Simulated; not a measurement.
All numbers below come from DFT PBE, scalar-relativistic, plane waves, PAW.

Plane waves to 420 eV, a k mesh through Γ of 10×10×10 on the computed 4-atom cell and Gaussian smearing (0.10 eV); no spin polarisation.

```
CELL_PARAMETERS angstrom
3.14261 -3.48400 0.00000
3.14261 3.48400 0.00000
0.00000 0.00000 5.11105
ATOMIC_POSITIONS crystal
Na 0.61059 0.38941 0.25000
Na 0.38941 0.61059 0.75000
Ga 0.06660 0.93340 0.25000
Ga 0.93340 0.06660 0.75000
```

**Question.** Is this geometry at equilibrium? Which atom feels the largest force?

**Answer.** It isn't. Atom 2 (Na) feels (0.00, 0.34, 0.00) eV/Å, 0.338 eV/Å in size, and symmetry-related atoms feel the same size.

**Question.** Give all forces and the stress.

**Answer.**
```tsv
atom	Fx	Fy	Fz
Na1	0.000	-0.338	0.000
Na2	0.000	0.338	0.000
Ga3	0.000	-0.062	0.000
Ga4	0.000	0.062	0.000
```
Stress (GPa, compression positive):
```
-1.33  0.00  0.00
 0.00 -1.10  0.00
 0.00  0.00 -1.96
```

Timing: the PBE single point behind this (4 atoms in its input) took 54 s (wall time) on one thread (processor not recorded). Command: `dft run input.yaml --threads 1 --pin off --max-ram 1331MiB --backend cpu --events-out ev --progress --plain --runs-dir out`. The program was a development build.
